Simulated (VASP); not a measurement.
NbRh:

```
CELL_PARAMETERS angstrom
4.51000 0.00000 0.00000
0.00000 2.81300 0.00000
0.00000 0.00000 4.80800
ATOMIC_POSITIONS crystal
Rh 0.75000 0.50000 0.32800
Rh 0.25000 0.50000 0.67200
Nb 0.75000 0.00000 0.81800
Nb 0.25000 0.00000 0.18200
```

Base run:

- Program: VASP 6.6.1
- Functional: r2SCAN
- Potentials or basis: VASP PAW PBE potentials, release 64 (Rh_pv, Nb_sv)
- Cutoff: 520 eV
- k mesh: 5 × 7 × 5
- Occupations: fermi-dirac, width 0.05 eV
- Spin: no spin polarisation
- Hubbard terms: Nb d U = 8 eV, Rh d U = 8 eV

Its results: band gap on the k mesh none (metal or under the smearing width); pressure 12.4 GPa; largest force 1.627 eV/Å.

Task: The run is repeated on the same cell with these changes: hubbard terms from Nb d U = 8 eV, Rh d U = 8 eV to Nb d U = 4 eV, Rh d U = 4 eV. What comes out?

Result: Band gap on the k mesh none (metal or under the smearing width); pressure 10.1 GPa; largest force 0.997 eV/Å.

Caveats: the PAW data sets were made with another functional, which shifts forces and pressure a little; U without spin polarisation on a metal has little footing; the U is typed as a test and isn't derived for this compound.

Run times: of two timed runs behind this (r2SCAN+U single point; inputs of 4 atoms), the shorter took 5.8 min of wall time and the longer 7.1 min, on one MPI rank of Intel Xeon Platinum 8375C (Ice Lake). Launch command: `mpirun -np 1 vasp_std > vasp.out`. The hosts were shared with other jobs, which can slow a run.
